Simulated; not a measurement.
# Te: pressure and largest V_zz against volume scale

Periodic Kohn-Sham DFT of a crystal at fixed atoms, scaled to volume_scale times the given cell; pressure positive in compression, energy less spherical unpolarised free atoms, largest_vzz the field gradient of largest size among the nuclei. The results are calculated, by an electronic-structure code.

The cell before it is scaled or strained (space group C2/m, No. 12):
```
Te
1.0
      4.2341    -2.3712     0.0000
      4.2341     2.3712     0.0000
     -0.1304     0.0000     3.9574
Te
3
Direct
  0.67600 0.67600 0.67500
  0.32400 0.32400 0.32500
  0.00000 0.00000 0.00000
```

Settings of every row: method frozen-core PAW; functional PBE; relativity scalar; k mesh 8x8x8; filling fermi-dirac; smearing width 0.05 eV; wave cutoff 420 eV; paw set soft_2.

Atom start moment: 0 on all atoms.

Limits: field gradient without spin-orbit coupling on heavy atoms; no gap: field gradients move with the k mesh; no spin-orbit coupling on heavy atoms.

| row | volume scale | V (Å³/atom) | pressure (GPa) | largest V_zz (1e21 V/m^2) |
| --- | --- | --- | --- | --- |
| 1 | 0.94 | 24.899 | 15.924 | -32.087 |
| 2 | 0.98 | 25.958 | ? | ? |
| 3 | 0.99 | 26.223 | 10.354 | -32.527 |
| 4 | 1 | 26.488 | 9.399 | -32.61 |
| 5 | 1.01 | 26.753 | 8.491 | -32.689 |
| 6 | 1.02 | 27.018 | 7.627 | -32.762 |
| 7 | 1.04 | 27.547 | 6.025 | -32.903 |
| 8 | 1.06 | 28.076 | 4.576 | -33.044 |

Question: what pressure and largest V_zz should row 2 give?

Worked fit of pressure. Take u = (V_r/V)^(2/3) − 1 with V_r = 26.753 Å³ an atom, which is twice the finite (Eulerian) strain; such expansions in the strain, on which the Birch-Murnaghan equation of state is built, carry the rest volume and the bulk modulus. The shown rows have u = 0.04904, 0.01343, 0.00666, 0, -0.00655, -0.01931, -0.03167. Least squares give pressure = 8.4906 + 134.133 × u + 341.42 × u² + 291.9 × u³ GPa; a parabola predicts inner rows, each left out in turn, worse (root mean square 0.0042 against 0.00079 GPa). The rows lie off it by 0.000, 0.000, 0.000, 0.000, 0.000, -0.001, 0.000. The withheld row has u = 0.02031, so the fit gives 8.4906 + 134.133 × (0.02031) + 341.42 × (0.02031)² + 291.9 × (0.02031)³ = 11.358 GPa.

The calculation gave 11.359 GPa. The fit lies 0.001 GPa (0.0088 % of the column's range) below it, one unit of the last digit.

Worked fit of largest V_zz. Take t = volume scale − 1. The shown rows have t = -0.06, -0.01, 0, 0.01, 0.02, 0.04, 0.06. Least squares give largest V_zz = −32.6085 − 7.954 × t + 12.2 × t² 1e21 V/m^2; a straight line predicts inner rows, each left out in turn, worse (root mean square 0.017 against 0.003 1e21 V/m^2). The rows lie off it by 0.000, 0.001, -0.002, -0.002, 0.001, 0.004, -0.002. The withheld row has t = -0.02, so the fit gives −32.6085 − 7.954 × (-0.02) + 12.2 × (-0.02)² = -32.445 1e21 V/m^2.

The calculation gave -32.442 1e21 V/m^2. The fit lies 0.003 1e21 V/m^2 (0.31 % of the column's range) below it; its largest miss of a shown row is 0.004 1e21 V/m^2.

Time and hardware: 8 timed runs behind this (inputs of 3 atoms) took 13 to 51 s of wall time each (median 31 s), on one thread of Arm Neoverse V1 or Intel Xeon Platinum 8488C (Sapphire Rapids). Launch command: `dft run input.yaml --threads 1 --pin off --max-ram 4096MiB --backend cpu --events-out ev --progress --plain --runs-dir out`. The hosts were shared with other jobs. The program was a development build.
